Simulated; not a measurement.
A run of the program is set up as follows.

Contents of input.yaml:

```yaml
crystal:
  lattice:
    - [3.5098476785, 0.0, 0.0]
    - [-1.7549238393, 3.039617253, 0.0]
    - [0.0, 0.0, 6.59959885]
  atoms:
    - { symbol: Ta, position: [0.0, 0.0, 0.0] }
    - { symbol: Se, position: [0.3333333333, 0.6666666667, 0.24660727] }
    - { symbol: Se, position: [0.6666666667, 0.3333333333, 0.75339273] }
hamiltonian:
  xc: pbesol
  pseudopotentials: { kind: paw }
kpoints:
  mp_grid: { grid: [9, 9, 4] }
scf:
  occupations: { method: gaussian, width: 0.05 }
output:
  forces: true
  stress: true
  eigenvalues: true
  write_density: true
  write_potential: true
  elf: true
  volumetric_format: npy
```

Potentials or basis: built-in PAW.

Run with:

```console
$ dft run input.yaml --threads 2 --pin off --max-ram 5632MiB --backend cpu --events-out ev --progress --plain --runs-dir out
```

(1) What does it give for the band gap on the k mesh?

(2) Estimate the pressure.

(3) Estimate the largest force.

## Answers

(1) none (metal or under the smearing width).

(2) -2.6 GPa.

(3) 0.029 eV/Å.

Caveat: this functional lacks dispersion, which binds the layers, so the pressure and a relaxed spacing across them are unreliable; the PAW data sets come from PBE, with cores solved anew for the run's functional, which leaves a small shift of forces and pressure.

Run time: the PBEsol single point behind this (3 atoms in its input) took 1.5 s on 2 threads of Intel Xeon 6975P-C (Granite Rapids), with a peak memory of 0.44 GiB. The host was shared with other jobs. The program was a development build.
